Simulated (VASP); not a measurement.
# ZrTiN2 (P4/mmm) in VASP: notebook, part 7 of 7

VASP 6.6.1. Earlier steps stand in the parts before.

### 90 Equation of state, PBE, 10.79 Å³/atom

Input file INCAR:

```
SYSTEM = ZrTiN2
PREC = Low
ENCUT = 550
EDIFF = 1E-6
ISMEAR = 0
SIGMA = 0.05
LREAL = .FALSE.
LASPH = .TRUE.
NELM = 100
ALGO = Normal
ISIF = 2
LWAVE = .FALSE.
LCHARG = .FALSE.
GGA = PE
ADDGRID = .FALSE.
```

Input file KPOINTS:

```
Automatic mesh
0
G
  6 6 5
  0 0 0
```

Input file POSCAR:

```
ZrTiN2
1.0
    3.1268343235      0.0000000000      0.0000000000
    0.0000000000      3.1268343235      0.0000000000
    0.0000000000      0.0000000000      4.4146128189
Zr Ti N
1 1 2
Direct
    0.0000000000      0.0000000000      0.0000000000
    0.5000000000      0.5000000000      0.5000000000
    0.5000000000      0.5000000000      0.0000000000
    0.0000000000      0.0000000000      0.5000000000
```

Potentials or basis: VASP PAW PBE potentials, release 64 (Zr_sv, Ti_sv, N).

Launch:

```sh
$ cat potpaw_PBE.64/Zr_sv/POTCAR potpaw_PBE.64/Ti_sv/POTCAR potpaw_PBE.64/N/POTCAR > POTCAR
$ mpirun -np 1 vasp_std > vasp.out
```

Wall time 9.2 s (1 thread of Intel Xeon 6975P-C (Granite Rapids), shared host); peak memory 0.13 GiB.

These settings aren't checked as converged: the numbers below hold their error.

What came out:

| Property | Result |
| --- | --- |
| Free energy | -39.7050 eV |
| Pressure | 5.6 GPa |
| Band gap on the k mesh | none (metal or under the smearing width) |

### 91 Equation of state, PBE, 11.46 Å³/atom

INCAR is that of step 90.

KPOINTS is that of step 90.

Input file POSCAR:

```
ZrTiN2
1.0
    3.1900197172      0.0000000000      0.0000000000
    0.0000000000      3.1900197172      0.0000000000
    0.0000000000      0.0000000000      4.5038209510
Zr Ti N
1 1 2
Direct
    0.0000000000      0.0000000000      0.0000000000
    0.5000000000      0.5000000000      0.5000000000
    0.5000000000      0.5000000000      0.0000000000
    0.0000000000      0.0000000000      0.5000000000
```

Launch:

```sh
$ cat potpaw_PBE.64/Zr_sv/POTCAR potpaw_PBE.64/Ti_sv/POTCAR potpaw_PBE.64/N/POTCAR > POTCAR
$ mpirun -np 1 vasp_std > vasp.out
```

Wall time 10 s (1 thread of Intel Xeon 6975P-C (Granite Rapids), shared host); peak memory 0.13 GiB.

The run converged, but some of its settings lie outside the range that counts as converged, so its numbers aren't taken as properties of the crystal.

Results:

```
Free energy            : -39.6712 eV
Pressure               : -9.2 GPa
Band gap on the k mesh : none (metal or under the smearing width)
```

### 92 Equation of state, PBE, 10.79 Å³/atom

INCAR, as its differences from that of step 91:

```diff
@@ -1,3 +1,3 @@
 SYSTEM = ZrTiN2
-PREC = Low
+PREC = Normal
 ENCUT = 550
```

KPOINTS is that of step 91.

Input file POSCAR:

```
ZrTiN2
1.0
    3.1268343235      0.0000000000      0.0000000000
    0.0000000000      3.1268343235      0.0000000000
    0.0000000000      0.0000000000      4.4146128189
Zr Ti N
1 1 2
Direct
    0.0000000000      0.0000000000      0.0000000000
    0.5000000000      0.5000000000      0.5000000000
    0.5000000000      0.5000000000      0.0000000000
    0.0000000000      0.0000000000      0.5000000000
```

Launch:

```sh
$ cat potpaw_PBE.64/Zr_sv/POTCAR potpaw_PBE.64/Ti_sv/POTCAR potpaw_PBE.64/N/POTCAR > POTCAR
$ mpirun -np 1 vasp_std > vasp.out
```

It took 9.4 s on 1 thread of Intel Xeon 6975P-C (Granite Rapids), shared host; peak memory 0.15 GiB.

The run converged, but some of its settings lie outside the range that counts as converged, so its numbers aren't taken as properties of the crystal.

What came out:

```yaml
Free_energy: -39.7032 eV
Pressure: 5.5 GPa
Band_gap_on_the_k_mesh: none (metal or under the smearing width)
```

### 93 Equation of state, PBE, 11.46 Å³/atom

INCAR is that of step 92.

KPOINTS is that of step 92.

Input file POSCAR:

```
ZrTiN2
1.0
    3.1900197172      0.0000000000      0.0000000000
    0.0000000000      3.1900197172      0.0000000000
    0.0000000000      0.0000000000      4.5038209510
Zr Ti N
1 1 2
Direct
    0.0000000000      0.0000000000      0.0000000000
    0.5000000000      0.5000000000      0.5000000000
    0.5000000000      0.5000000000      0.0000000000
    0.0000000000      0.0000000000      0.5000000000
```

Potentials or basis: VASP PAW PBE potentials, release 64 (Zr_sv, Ti_sv, N).

Launch:

```sh
$ cat potpaw_PBE.64/Zr_sv/POTCAR potpaw_PBE.64/Ti_sv/POTCAR potpaw_PBE.64/N/POTCAR > POTCAR
$ mpirun -np 1 vasp_std > vasp.out
```

It took 10 s on 1 thread of Intel Xeon 6975P-C (Granite Rapids), shared host; peak memory 0.15 GiB.

The run converged, but some of its settings lie outside the range that counts as converged, so its numbers aren't taken as properties of the crystal.

Results:

```
Free energy            : -39.6686 eV
Pressure               : -9.3 GPa
Band gap on the k mesh : none (metal or under the smearing width)
```

### 94 Equation of state, PBE, 10.79 Å³/atom

INCAR, as its differences from that of step 93:

```diff
@@ -1,3 +1,3 @@
 SYSTEM = ZrTiN2
-PREC = Normal
+PREC = Accurate
 ENCUT = 550
@@ -6,3 +6,3 @@
 SIGMA = 0.05
-LREAL = .FALSE.
+LREAL = Auto
 LASPH = .TRUE.
```

KPOINTS is that of step 93.

Input file POSCAR:

```
ZrTiN2
1.0
    3.1268343235      0.0000000000      0.0000000000
    0.0000000000      3.1268343235      0.0000000000
    0.0000000000      0.0000000000      4.4146128189
Zr Ti N
1 1 2
Direct
    0.0000000000      0.0000000000      0.0000000000
    0.5000000000      0.5000000000      0.5000000000
    0.5000000000      0.5000000000      0.0000000000
    0.0000000000      0.0000000000      0.5000000000
```

Launch:

```sh
$ cat potpaw_PBE.64/Zr_sv/POTCAR potpaw_PBE.64/Ti_sv/POTCAR potpaw_PBE.64/N/POTCAR > POTCAR
$ mpirun -np 1 vasp_std > vasp.out
```

Run time: 19 s. Hardware: 1 thread of Intel Xeon 6975P-C (Granite Rapids), shared host; peak memory 0.16 GiB.

These settings aren't checked as converged: the numbers below hold their error.

What came out:

```
Free energy            : -39.7023 eV
Pressure               : 5.5 GPa
Band gap on the k mesh : none (metal or under the smearing width)
```

### 95 Equation of state, PBE, 11.46 Å³/atom

INCAR is that of step 94.

KPOINTS is that of step 94.

Input file POSCAR:

```
ZrTiN2
1.0
    3.1900197172      0.0000000000      0.0000000000
    0.0000000000      3.1900197172      0.0000000000
    0.0000000000      0.0000000000      4.5038209510
Zr Ti N
1 1 2
Direct
    0.0000000000      0.0000000000      0.0000000000
    0.5000000000      0.5000000000      0.5000000000
    0.5000000000      0.5000000000      0.0000000000
    0.0000000000      0.0000000000      0.5000000000
```

Launch:

```sh
$ cat potpaw_PBE.64/Zr_sv/POTCAR potpaw_PBE.64/Ti_sv/POTCAR potpaw_PBE.64/N/POTCAR > POTCAR
$ mpirun -np 1 vasp_std > vasp.out
```

It took 22 s on 1 thread of Intel Xeon 6975P-C (Granite Rapids), shared host; peak memory 0.16 GiB.

The run converged, but some of its settings lie outside the range that counts as converged, so its numbers aren't taken as properties of the crystal.

What came out:

```yaml
Free_energy: -39.6677 eV
Pressure: -9.2 GPa
Band_gap_on_the_k_mesh: none (metal or under the smearing width)
```

### 96 Equation of state, PBE, 10.79 Å³/atom

INCAR, as its differences from that of step 95:

```diff
@@ -3,6 +3,6 @@
 ENCUT = 550
-EDIFF = 1E-6
+EDIFF = 1E-4
 ISMEAR = 0
 SIGMA = 0.05
-LREAL = Auto
+LREAL = .FALSE.
 LASPH = .TRUE.
```

KPOINTS is that of step 95.

Input file POSCAR:

```
ZrTiN2
1.0
    3.1268343235      0.0000000000      0.0000000000
    0.0000000000      3.1268343235      0.0000000000
    0.0000000000      0.0000000000      4.4146128189
Zr Ti N
1 1 2
Direct
    0.0000000000      0.0000000000      0.0000000000
    0.5000000000      0.5000000000      0.5000000000
    0.5000000000      0.5000000000      0.0000000000
    0.0000000000      0.0000000000      0.5000000000
```

Potentials or basis: VASP PAW PBE potentials, release 64 (Zr_sv, Ti_sv, N).

Launch:

```sh
$ cat potpaw_PBE.64/Zr_sv/POTCAR potpaw_PBE.64/Ti_sv/POTCAR potpaw_PBE.64/N/POTCAR > POTCAR
$ mpirun -np 1 vasp_std > vasp.out
```

Wall time 9.7 s (1 thread of Intel Xeon 6975P-C (Granite Rapids), shared host); peak memory 0.17 GiB.

The run converged, but some of its settings lie outside the range that counts as converged, so its numbers aren't taken as properties of the crystal.

Results:

* Free energy: -39.7032 eV
* Pressure: 5.4 GPa
* Band gap on the k mesh: none (metal or under the smearing width)

### 97 Equation of state, PBE, 11.46 Å³/atom

INCAR is that of step 96.

KPOINTS is that of step 96.

Input file POSCAR:

```
ZrTiN2
1.0
    3.1900197172      0.0000000000      0.0000000000
    0.0000000000      3.1900197172      0.0000000000
    0.0000000000      0.0000000000      4.5038209510
Zr Ti N
1 1 2
Direct
    0.0000000000      0.0000000000      0.0000000000
    0.5000000000      0.5000000000      0.5000000000
    0.5000000000      0.5000000000      0.0000000000
    0.0000000000      0.0000000000      0.5000000000
```

Launch:

```sh
$ cat potpaw_PBE.64/Zr_sv/POTCAR potpaw_PBE.64/Ti_sv/POTCAR potpaw_PBE.64/N/POTCAR > POTCAR
$ mpirun -np 1 vasp_std > vasp.out
```

Run time: 9.7 s. Hardware: 1 thread of Intel Xeon 6975P-C (Granite Rapids), shared host; peak memory 0.17 GiB.

The run converged, but some of its settings lie outside the range that counts as converged, so its numbers aren't taken as properties of the crystal.

Results:

```yaml
Free_energy: -39.6686 eV
Pressure: -9.5 GPa
Band_gap_on_the_k_mesh: none (metal or under the smearing width)
```

### 98 Equation of state, PBE, 10.79 Å³/atom

INCAR, as its differences from that of step 97:

```diff
@@ -2,4 +2,4 @@
 PREC = Accurate
-ENCUT = 550
-EDIFF = 1E-4
+ENCUT = 450
+EDIFF = 1E-6
 ISMEAR = 0
```

Input file KPOINTS:

```
Automatic mesh
0
G
  7 7 5
  0 0 0
```

Input file POSCAR:

```
ZrTiN2
1.0
    3.1268343235      0.0000000000      0.0000000000
    0.0000000000      3.1268343235      0.0000000000
    0.0000000000      0.0000000000      4.4146128189
Zr Ti N
1 1 2
Direct
    0.0000000000      0.0000000000      0.0000000000
    0.5000000000      0.5000000000      0.5000000000
    0.5000000000      0.5000000000      0.0000000000
    0.0000000000      0.0000000000      0.5000000000
```

Launch:

```sh
$ cat potpaw_PBE.64/Zr_sv/POTCAR potpaw_PBE.64/Ti_sv/POTCAR potpaw_PBE.64/N/POTCAR > POTCAR
$ mpirun -np 1 vasp_std > vasp.out
```

Run time: 11 s. Hardware: 1 thread of Intel Xeon 6975P-C (Granite Rapids), shared host; peak memory 0.16 GiB.

The run converged, but some of its settings lie outside the range that counts as converged, so its numbers aren't taken as properties of the crystal.

What came out:

- Free energy: -39.7079 eV
- Band gap on the k mesh: none (metal or under the smearing width)

Caveat: the cutoff is under 1.25 times the usual one of these potentials, so pressure, stress and relaxed cells hold a basis-set (Pulay) error.

### 99 Equation of state, PBE, 11.46 Å³/atom

INCAR is that of step 98.

KPOINTS is that of step 98.

Input file POSCAR:

```
ZrTiN2
1.0
    3.1900197172      0.0000000000      0.0000000000
    0.0000000000      3.1900197172      0.0000000000
    0.0000000000      0.0000000000      4.5038209510
Zr Ti N
1 1 2
Direct
    0.0000000000      0.0000000000      0.0000000000
    0.5000000000      0.5000000000      0.5000000000
    0.5000000000      0.5000000000      0.0000000000
    0.0000000000      0.0000000000      0.5000000000
```

Potentials or basis: VASP PAW PBE potentials, release 64 (Zr_sv, Ti_sv, N).

Launch:

```sh
$ cat potpaw_PBE.64/Zr_sv/POTCAR potpaw_PBE.64/Ti_sv/POTCAR potpaw_PBE.64/N/POTCAR > POTCAR
$ mpirun -np 1 vasp_std > vasp.out
```

It took 10 s on 1 thread of Intel Xeon 6975P-C (Granite Rapids), shared host; peak memory 0.16 GiB.

These settings aren't checked as converged: the numbers below hold their error.

Results:

```yaml
Free_energy: -39.6735 eV
Band_gap_on_the_k_mesh: none (metal or under the smearing width)
```

Caveat: the cutoff is under 1.25 times the usual one of these potentials, so pressure, stress and relaxed cells hold a basis-set (Pulay) error.

### 100 Equation of state, PBE, 10.79 Å³/atom

INCAR, as its differences from that of step 99:

```diff
@@ -2,3 +2,3 @@
 PREC = Accurate
-ENCUT = 450
+ENCUT = 550
 EDIFF = 1E-6
```

KPOINTS is that of step 99.

Input file POSCAR:

```
ZrTiN2
1.0
    3.1268343235      0.0000000000      0.0000000000
    0.0000000000      3.1268343235      0.0000000000
    0.0000000000      0.0000000000      4.4146128189
Zr Ti N
1 1 2
Direct
    0.0000000000      0.0000000000      0.0000000000
    0.5000000000      0.5000000000      0.5000000000
    0.5000000000      0.5000000000      0.0000000000
    0.0000000000      0.0000000000      0.5000000000
```

Launch:

```sh
$ cat potpaw_PBE.64/Zr_sv/POTCAR potpaw_PBE.64/Ti_sv/POTCAR potpaw_PBE.64/N/POTCAR > POTCAR
$ mpirun -np 1 vasp_std > vasp.out
```

Run time: 13 s. Hardware: 1 thread of Intel Xeon 6975P-C (Granite Rapids), shared host; peak memory 0.17 GiB.

These settings aren't checked as converged: the numbers below hold their error.

What came out:

* Free energy: -39.7031 eV
* Pressure: 5.5 GPa
* Band gap on the k mesh: none (metal or under the smearing width)

### 101 Equation of state, PBE, 11.46 Å³/atom

INCAR is that of step 100.

KPOINTS is that of step 100.

Input file POSCAR:

```
ZrTiN2
1.0
    3.1900197172      0.0000000000      0.0000000000
    0.0000000000      3.1900197172      0.0000000000
    0.0000000000      0.0000000000      4.5038209510
Zr Ti N
1 1 2
Direct
    0.0000000000      0.0000000000      0.0000000000
    0.5000000000      0.5000000000      0.5000000000
    0.5000000000      0.5000000000      0.0000000000
    0.0000000000      0.0000000000      0.5000000000
```

Launch:

```sh
$ cat potpaw_PBE.64/Zr_sv/POTCAR potpaw_PBE.64/Ti_sv/POTCAR potpaw_PBE.64/N/POTCAR > POTCAR
$ mpirun -np 1 vasp_std > vasp.out
```

Run time: 12 s. Hardware: 1 thread of Intel Xeon 6975P-C (Granite Rapids), shared host; peak memory 0.17 GiB.

These settings aren't checked as converged: the numbers below hold their error.

What came out:

| Quantity | Value |
| --- | --- |
| Free energy | -39.6682 eV |
| Pressure | -9.3 GPa |
| Band gap on the k mesh | none (metal or under the smearing width) |

### 102 Equation of state, PBE, 10.79 Å³/atom

INCAR, as its differences from that of step 101:

```diff
@@ -2,3 +2,3 @@
 PREC = Accurate
-ENCUT = 550
+ENCUT = 700
 EDIFF = 1E-6
```

Input file KPOINTS:

```
Automatic mesh
0
G
  6 6 5
  0 0 0
```

Input file POSCAR:

```
ZrTiN2
1.0
    3.1268343235      0.0000000000      0.0000000000
    0.0000000000      3.1268343235      0.0000000000
    0.0000000000      0.0000000000      4.4146128189
Zr Ti N
1 1 2
Direct
    0.0000000000      0.0000000000      0.0000000000
    0.5000000000      0.5000000000      0.5000000000
    0.5000000000      0.5000000000      0.0000000000
    0.0000000000      0.0000000000      0.5000000000
```

Potentials or basis: VASP PAW PBE potentials, release 64 (Zr_sv, Ti_sv, N).

Launch:

```sh
$ cat potpaw_PBE.64/Zr_sv/POTCAR potpaw_PBE.64/Ti_sv/POTCAR potpaw_PBE.64/N/POTCAR > POTCAR
$ mpirun -np 1 vasp_std > vasp.out
```

Run time: 18 s. Hardware: 1 thread of Intel Xeon 6975P-C (Granite Rapids), shared host; peak memory 0.2 GiB.

The run converged, but some of its settings lie outside the range that counts as converged, so its numbers aren't taken as properties of the crystal.

What came out:

```yaml
Free_energy: -39.7142 eV
Pressure: 5.5 GPa
Band_gap_on_the_k_mesh: none (metal or under the smearing width)
```

### 103 Equation of state, PBE, 11.46 Å³/atom

INCAR is that of step 102.

KPOINTS is that of step 102.

Input file POSCAR:

```
ZrTiN2
1.0
    3.1900197172      0.0000000000      0.0000000000
    0.0000000000      3.1900197172      0.0000000000
    0.0000000000      0.0000000000      4.5038209510
Zr Ti N
1 1 2
Direct
    0.0000000000      0.0000000000      0.0000000000
    0.5000000000      0.5000000000      0.5000000000
    0.5000000000      0.5000000000      0.0000000000
    0.0000000000      0.0000000000      0.5000000000
```

Launch:

```sh
$ cat potpaw_PBE.64/Zr_sv/POTCAR potpaw_PBE.64/Ti_sv/POTCAR potpaw_PBE.64/N/POTCAR > POTCAR
$ mpirun -np 1 vasp_std > vasp.out
```

Run time: 19 s. Hardware: 1 thread of Intel Xeon 6975P-C (Granite Rapids), shared host; peak memory 0.21 GiB.

The run converged, but some of its settings lie outside the range that counts as converged, so its numbers aren't taken as properties of the crystal.

Results:

```yaml
Free_energy: -39.6793 eV
Pressure: -9.3 GPa
Band_gap_on_the_k_mesh: none (metal or under the smearing width)
```
